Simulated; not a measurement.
**Na2S with Cu replacing Na: a ladder of calculations**

Cell of run 1: a supercell of Na2S (antifluorite type, Fm-3m) built from a Materials Project structure (computed, not necessarily an observed phase), with all atoms left at the host's positions.

Space group F-43m (No. 216); a = 12.9966 Å.

```csv
site,Wyckoff,site symmetry,x,y,z
Cu,4a,-43m,0.5000,0.0000,0.5000
Na2,24g,2.mm,0.7500,0.0000,0.7500
Na8,4b,-43m,0.0000,0.5000,0.0000
Na9,4d,-43m,0.7500,0.7500,0.7500
Na10,24f,2.mm,0.0000,0.7500,0.0000
Na16,4c,-43m,0.2500,0.2500,0.2500
S17,16e,.3m,0.3750,0.1250,0.3750
S20,16e,.3m,0.8750,0.8750,0.6250
```

One atom of each set is listed; the run and its k-mesh use a cell of 24 atoms with edges of 9.19, 9.19, 9.19 Å.

Relaxed positions (PBE, cell held):

Cu (0.5000, 0.0000, 0.5000)
Na2 (0.7500, 0.9975, 0.7500)
Na8 (0.0000, 0.5000, 0.0000)
Na9 (0.7500, 0.7500, 0.7500)
Na10 (0.0000, 0.7532, 0.0000)
Na16 (0.2500, 0.2500, 0.2500)
S17 (0.3814, 0.1186, 0.3814)
S20 (0.8752, 0.8752, 0.6248)

All runs are DFT with the program (plane waves and PAW, scalar-relativistic unless spin–orbit coupling is named, Γ-centred meshes, Fermi–Dirac smearing where given) in this cell.

Run 1: PBE, atoms at the host's positions; 420 eV, 3×3×3 k-points, smearing 0.01 eV.
Run 2: PBE, atoms relaxed; 420 eV, 3×3×3 k-points, smearing 0.01 eV.
Run 3: r2SCAN, at the relaxed atoms; 500 eV, 3×3×3 k-points, smearing 0.01 eV.

| run | Na2 V_zz (η) | Na10 V_zz (η) | S17 V_zz (η) |
| --- | --- | --- | --- |
| 1 | -0.037 (0.61) | -0.16 (0.68) | 5.41 (0.00) |

The results of the other runs, out of order. V_zz in 10²¹ V/m²; 3 of the 8 sets of like atoms are followed.

```json
{"result": "A", "Na2 V_zz (η)": "-0.26 (0.39)", "Na10 V_zz (η)": "-0.27 (0.95)", "S17 V_zz (η)": "5.25 (0.00)"}
{"result": "B", "Na2 V_zz (η)": "-0.26 (0.35)", "Na10 V_zz (η)": "-0.29 (0.85)", "S17 V_zz (η)": "5.63 (0.00)"}
```

Task: Which result belongs to which run?

Result: A is run 3, B is run 2. Taken one at a time, the functional (r2SCAN with its higher cutoff) moves the tensors on these sites by up to 0.38 (largest principal value of the change, on S17), the positions of the atoms (as given or relaxed) by 0.24 (Na10). On Na10 V_xx and V_yy change places between runs (or their axes turn by over 50°), so η hides a larger change. The defect's own atom has next to no gradient in any run.

The defect repeats with the cell of 24 atoms, so it feels its images: sites between two images don't show the values beside a lone defect, and zeros or small values of η there can come from the images' arrangement. The relaxation keeps the site symmetry -43m of the start, so the impurity can't leave its site; a start off the site could end lower. In run 1 the atoms aren't at the calculated equilibrium (largest force 0.57 eV/Å).

Time and hardware: 3 timed runs behind this (inputs of 24 atoms) needed 43 s to 1.7 min of wall time each, on one thread of Arm Neoverse V1. Launch command: `dft run input.yaml --threads 1 --pin off --max-ram 3072MiB --backend cpu --events-out ev --progress --plain --runs-dir out`. The machines were shared, so the times are rough. The program was a development build.
